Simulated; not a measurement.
MgO, single point

System: MgO, a measured crystal structure (space group Fm-3m); the cell holds 2 atoms. Source: COD entry 9000499; the sample's temperature and pressure aren't taken into account, and it need not be the stable phase.

Method: DFT, PBE, PAW, plane waves, scalar-relativistic (development build ahead of 0.2.0).

The input:

```yaml
crystal:
  lattice:
    - [0.0, 2.104, 2.104]
    - [2.104, 0.0, 2.104]
    - [2.104, 2.104, 0.0]
  atoms:
    - { symbol: Mg, position: [0.0, 0.0, 0.0] }
    - { symbol: O, position: [0.5, 0.5, 0.5] }
hamiltonian:
  xc: pbe
  pseudopotentials: { kind: paw }
basis:
  ecutwfc: 180
kpoints:
  mp_grid: { grid: [9, 9, 9] }
scf:
  occupations: { method: fermi_dirac, width: 0.05 }
  lower_state_search: "off"
  max_iter: 70
output:
  forces: true
  stress: true
```

Launched as:
```sh
dft run input.yaml --threads 2 --pin off --max-ram 5120MiB --backend cpu --events-out ev --progress --plain --runs-dir out
```

Output (shortened):

```
Warning: basis.ecutwfc = 180 eV is below the records' recommended 420 eV, and the density's cutoff is lower with it unless basis.ecutrho_ratio is high enough to keep the records' density cutoff: compare with a run at a higher cutoff
Pseudopotentials: kind: paw
Pseudopotential: Mg, paw, valence charge 10, recommended cutoff 420 eV (normal), Mg.paw
Pseudopotential: O, paw, valence charge 6, recommended cutoff 420 eV (normal), O.paw
Functional definition: PBE
Crystal: 2 atoms, lattice volume = 18.628 Å³
Basis set: ecut = 180 eV, 113 PW (Γ), exchange–correlation on 30×30×30 points (8 copies of the dense FFT grid, shifted against one another)
Bands: 12, of which v1, the nominal top of the filled ones, is band 8 counted from 1 (7 counted from 0)
Symmetry: 48 space group operations
Space group: Fm-3m (ITA 225), of the structure as read, at distance tolerance 2.7e-5 Å
k-points: 35 of 729
Non-local potential: Mg, projectors of the file, l = 0: 3, l = 1: 2, l = 2: 1
Non-local potential: O, projectors of the file, l = 0: 2, l = 1: 2, l = 2: 1
Initial density: superposition of atomic densities (neutral atoms: chi_scale 0, normalization atom), corrected by the library's trained network
Initial wavefunctions: pseudopotential atomic-orbital guess
Functional: x = pbe(κ = 0.804, μ = 0.2195149727645171), c = pbe(β = 0.06672455060314922)
SCF iter   1: F=—  HF=-2481.617043 eV  |F-HF|=—  |Δ(HF+E_count)|=         —  Δρ=2.02e-1  dr2=3.42e0  ethr=1.77e-3  ⟨swp⟩=4.4  Hψ=2029  notcnv=0
preconditioner: auto → none  [insulator: Δε(μ)=3.211 eV  Ē_g=18.195 eV  σ=0.050 eV  W_gap=1.00  n_scr=8 (ndim 8)  ℏωp=24.3 eV  f_vac=0.000  D(μ)=0.00/eV (n_scr^D=0)  ε∞_Penn≈2.8]
SCF iter   2: F=—  HF=-2480.465894 eV  |F-HF|=—  |Δ(HF+E_count)|=    1.15e0  Δρ=8.58e-2  dr2=5.67e-1  ethr=1.77e-3  ⟨swp⟩=2.7  Hψ=1096  notcnv=0
SCF iter   3: F=—  HF=-2480.264820 eV  |F-HF|=—  |Δ(HF+E_count)|=   2.01e-1  Δρ=5.82e-3  dr2=2.03e-3  ethr=1.77e-3  ⟨swp⟩=2.0  Hψ=700  notcnv=0
SCF iter   4: F=—  HF=-2480.266097 eV  |F-HF|=—  |Δ(HF+E_count)|=   1.28e-3  Δρ=9.62e-4  dr2=7.99e-5  ethr=1.27e-5  ⟨swp⟩=1.8  Hψ=674  notcnv=0
SCF iter   5: F=—  HF=-2480.268222 eV  |F-HF|=—  |Δ(HF+E_count)|=   2.13e-3  Δρ=7.96e-5  dr2=7.37e-7  ethr=5.00e-7  ⟨swp⟩=2.6  Hψ=687  notcnv=0
SCF iter   6: F=-2480.268223 eV  HF=-2480.268223 eV  |F-HF|=6.50e-9  |Δ(HF+E_count)|=   2.63e-7  Δρ=9.80e-6  dr2=1.46e-8  ethr=6.25e-10  ⟨swp⟩=3.7  Hψ=1159  notcnv=0
SCF 1 converged in 6 iterations: F = -2480.268223 eV  dr2 = 1.46e-8
  greatest PAW one-centre occupation: 1.029 electrons in one spin orbital (limit 2), on the Mg atom at site 0 (counted from 0), in its partial waves of l = 1
SCF converged after 6 iterations
Free energy (F): -2480.268223 eV
Harris-Foulkes:  -2480.268223 eV  (|F-HF|=6.50e-9)
Internal energy: -2480.268223 eV  (E = F + TS)
E sigma→0 (E₀):  -2480.268223 eV
Fermi energy:    10.306536 eV
--- Per-component energies (eV) ---
  E_band       = -303.906826
  E_kinetic    = 284.480982
  E_local      = -1572.401340  (includes V_loc(G=0)·N_el)
  E_nonlocal   = 119.956414
  E_hartree    = 538.171263
  E_xc         = -113.359008
  E_vxc        = -145.318773  (∫ρ·V_xc dr)
  E_paw        = -446.528571  (= ΣΔE_a)
  E_vpaw       = -66.990584  (= ΣTr[D̂ρ^β])
  E_aug_tail   = 0.023361  (compensation charges beyond the density's cutoff)
  E_ewald      = -1290.611323
  E_smearing   = -0.000000  (= −TS)
  E_closure    = 0.000000  (closes the sum)
  Σ components = -2480.268223   (vs F -2480.268223, Δ=0.00e0)
--- Forces (eV/Å), atoms counted from 1 ---
  atom   1  Mg    -0.00000000     0.00000000     0.00000000
  atom   2  O      0.00000000    -0.00000000    -0.00000000
  max |Σ_I F_I| component: 2.29e-29 eV/Å
--- Stress (GPa, compression-positive) ---
        9.021014      -0.000000      -0.000000
        0.000000       9.021014      -0.000000
        0.000000      -0.000000       9.021014
  P = ⅓ Tr σ = 9.0210 GPa (90.210 kbar)
```

Gaps of semilocal functionals run low against measured ones.

One setting is poor on purpose (cutoff 180 eV), so the numbers aren't properties of the material.

The run took 0.34 s on 2 threads of Arm Neoverse V1 (shared host), peak memory 0.23 GiB.
